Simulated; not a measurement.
Runs of the program on CuWO4. The typed cell holds 12 atoms: a = 4.696 Å, b = 4.874 Å, c = 5.829 Å, α = 88.37°, β = 82.79°, γ = 87.56°.

```csv
task,level,cell,cutoff (eV),basis error allowed,gap on the mesh (eV),pressure (GPa),largest force (eV/Å)
band structure,PBEsol,as given,587,0.002 eV/atom,none,-0.1,3.02
band structure,r2SCAN,as given,587,0.002 eV/atom,none,0.2,3.12
band structure,LDA,as given,587,0.002 eV/atom,none,(a),3.00
single point,PBE,as given,633,0.001 eV/atom,none,(b),3.06
single point,PBE,"atoms moved at random, drawn with an rms of 0.05 Å",591,0.001 eV/atom,none,6.0,2.19
single point,PBEsol,as given,633,0.001 eV/atom,none,-0.1,3.02
```

Alike in all rows: potentials or basis all-electron LAPW, scalar-relativistic; no spin polarisation; k mesh 6 × 6 × 5; smearing fermi-dirac 0.05 eV.

Estimate the missing entries.

(a) -6.1; (b) 7.3.

Caveats: the run has no spin polarisation; semilocal functionals often make such compounds metallic where correlation or magnetic order opens a gap, which also shifts bond lengths; forces of over 1 eV/Å show positions far from the minimum, so gaps and moduli don't describe the material at rest (some runs); spin-orbit coupling is left out, which moves the levels of the heavy elements (some runs).

A k mesh can miss the band edges, and the runs leave out spin-orbit coupling on W.

A gap of «none» marks a metal or a gap under the smearing width.

Wall-clock times with 12 atoms in the input: PBEsol band structure, 2.1 min; LDA band structure, 2.1 min; r2SCAN band structure, 2.2 min; PBEsol single point, 2.8 min; PBE single point (2 runs), 2.4 to 4 min each. They ran on 8 threads of Intel Xeon 6975P-C (Granite Rapids). The times give a sense of scale, and aren't a controlled comparison. The hosts were shared with other jobs. The program was a development build.
